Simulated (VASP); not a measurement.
RuN: equation of state with PBE

The system is RuN.

```
Ru N
1.0
     0.00000    2.28214    2.28214
     2.28214    0.00000    2.28214
     2.28214    2.28214    0.00000
Ru N
1 1
Cartesian
  0.0000 0.0000 0.0000
  1.1411 1.1411 1.1411
```

The cell comes from a database or a generator and needn't be the stable form of this composition.

```json
{
 "Program": "VASP 6.6.1",
 "Task": "equation of state",
 "Functional": "PBE",
 "Potentials or basis": "VASP PAW PBE potentials, release 64 (Ru_pv, N)",
 "Cutoff": "520 eV",
 "k mesh": "10 × 10 × 10",
 "Occupations": "fermi-dirac, width 0.05 eV",
 "Spin": "no spin polarisation"
}
```

- Equilibrium volume: 11.77 Å³/atom
- Bulk modulus: 262 GPa
- Pressure derivative of the bulk modulus: 4.6

Energy against volume, from the lowest point:
| volume (Å³/atom) | energy (meV/atom) |
| --- | --- |
| 11.173 | 26.06 |
| 11.410 | 8.39 |
| 11.648 | 0.03 |
| 11.886 | 0.00 |
| 12.123 | 7.38 |
| 12.361 | 21.39 |
| 12.599 | 41.31 |

All runs of the series together: 60 s on 1 thread of Intel(R) Xeon(R) Platinum 8559C (Emerald Rapids), on a shared host.
